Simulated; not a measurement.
# YSi2Ir2 from LDA upwards

The starting cell is an entry of the Crystallography Open Database (1985):

```xyz
5
Lattice="-2.0250 2.0250 4.9525 2.0250 -2.0250 4.9525 2.0250 2.0250 -4.9525" Properties=species:S:1:pos:R:3 pbc="T T T"
Y     0.0000    0.0000    0.0000
Si    0.0000    0.0000    3.7144
Si    0.0000    0.0000    6.1906
Ir    0.0000    2.0250    2.4762
Ir    2.0250    0.0000    2.4762
```

Atoms and cell were relaxed at zero pressure with plane-wave PAW DFT (one set of PAW datasets, made under PBE, for all functionals; 420 eV, r2SCAN 500 eV; 8×8×8 Γ-centred mesh, fermi-dirac occupations of width 0.100 eV; no spin polarisation, no spin-orbit coupling, no dispersion correction), keeping the symmetry (I4/mmm, No. 139).

Task: What cells do LDA, PBEsol, PBE, r2SCAN give?

Result: The relaxed conventional cells:

```json
{"functional": "LDA", "a (Å)": "4.013", "c (Å)": "9.843", "volume (Å³/atom)": "15.85"}
{"functional": "PBEsol", "a (Å)": "4.037", "c (Å)": "9.912", "volume (Å³/atom)": "16.15"}
{"functional": "PBE", "a (Å)": "4.078", "c (Å)": "9.989", "volume (Å³/atom)": "16.61"}
{"functional": "r2SCAN", "a (Å)": "4.062", "c (Å)": "9.935", "volume (Å³/atom)": "16.40"}
{"functional": "the entry", "a (Å)": "4.050", "c (Å)": "9.905", "volume (Å³/atom)": "16.25"}
```

LDA gives the smallest volume and PBE the largest, 4.8 % more, the usual order, since LDA overbinds and PBE's gradient terms loosen the lattice. Against the entry's volume: LDA -2.4 %, PBEsol -0.6 %, PBE +2.2 %, r2SCAN +0.9 %. No verdict is drawn from this: the entry is old or was flagged in a check, so the entry may be off as well as the functionals.

Caveats: each relaxation keeps the start's symmetry, so a distorted cell may lie lower; computed cells are at 0 K with fixed nuclei, while the entry holds thermal expansion, often some tenths of a per cent in volume and more in soft crystals.

Time and hardware: 5 timed runs behind this (inputs of 5 atoms) took 30 to 58 s of wall time each (median 34 s), on 2 threads of Arm Neoverse V2. Launch command: `dft run input.yaml --threads 2 --pin off --max-ram 5632MiB --backend cpu --events-out ev --progress --plain --runs-dir out`. The hosts were shared with other jobs. The program was a development build.
